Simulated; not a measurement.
## Run times of several calculations on Si3N4 with Si replacing N

Si3N4 with Si replacing N, cell charge -1. Cell: 42 atoms, space group P1, a = 7.595 Å, b = 7.595 Å, c = 8.707 Å, α = 90.00°, β = 90.00°, γ = 120.00°.

All runs are DFT with the program on 1 thread of Intel Xeon Platinum 8259CL CPU @ 2.50GHz (Skylake/Cascade Lake) (x86_64; 32 cores open to the job, memory cap 3.0 GiB, no GPU), a shared host.

Problem. Rank the runs by wall time, shortest first.
A. single point at relaxed positions, r2SCAN, 500 eV, 3×3×2 k-points, smearing 0.01 eV
B. relaxation of the ions, PBE, 420 eV, 3×3×2 k-points, smearing 0.01 eV
C. single point, PBE, 420 eV, 3×3×2 k-points, smearing 0.01 eV

Solution. C (2.1 min, 1 GiB), A (3.8 min, 1.8 GiB), B (14 min, 1.2 GiB).
